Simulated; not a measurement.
# HgTe under changes of volume

One of the cells (30.077 Å³/atom); the others are scaled copies at fixed shape and fractional positions:

```xyz
4
Lattice="2.9925 -3.4669 0.0000 2.9925 3.4669 0.0000 0.0000 0.0000 5.7982" Properties=species:S:1:pos:R:3 pbc="T T T"
Hg    2.9925   -1.0883    1.4495
Hg    2.9925    1.0883    4.3486
Te    2.9925    1.9748    1.4495
Te    2.9925   -1.9748    4.3486
```

Measurements of this composition are mostly on another form, of space group No. 216.

```yaml
Program: an electronic-structure code
Functional: r2SCAN
Potentials_or_basis: all-electron LAPW, scalar-relativistic
Cutoff: 197 eV (chosen from the basis error)
Basis_error_allowed: 0.002 eV/atom
k_mesh: 6 × 6 × 5
Occupations: fermi-dirac, width 0.05 eV
Spin: no spin polarisation
```

| volume (Å³/atom) | energy over the lowest point (meV/atom) | pressure (GPa) | largest force (eV/Å) |
| --- | --- | --- | --- |
| 28.273 | ? | ? | ? |
| 28.874 | 0.00 | 0.5 | 0.076 |
| 29.476 | 0.16 | -0.5 | 0.136 |
| 30.077 | 3.89 | -1.4 | 0.189 |
| 30.679 | 10.81 | -2.2 | 0.238 |
| 31.281 | 20.50 | -2.9 | 0.281 |
| 31.882 | 32.65 | -3.5 | 0.321 |

**Question.** What does the run at 28.273 Å³/atom give?

**Answer.** Energy over the lowest point 3.95 meV/atom; pressure 1.7 GPa; largest force 0.063 eV/Å.

Worked out: A Birch-Murnaghan fit of order 3 (a polynomial in V^(-2/3)) to the other rows has its minimum at 29.15 Å³/atom with B0 = V·E''(V) = 49 GPa and B' = 5.0 at fixed shape and positions, which overstates the stiffness. It gives 3.90 meV/atom at 28.273 Å³/atom, against the run's 3.95, and -dE/dV = 1.6 GPa, against 1.7.

Energies are extrapolated to zero smearing.

Run times: 7 timed runs behind this (r2SCAN single point; inputs of 4 atoms) needed 29 to 30 s of wall time each (median 29 s), on 2 threads of Arm Neoverse V2. Launch command: `dft run input.yaml --threads 2 --pin off --max-ram 8192MiB --backend cpu --events-out ev --progress --plain --runs-dir out`. The hosts were shared with other jobs. The program was a development build.
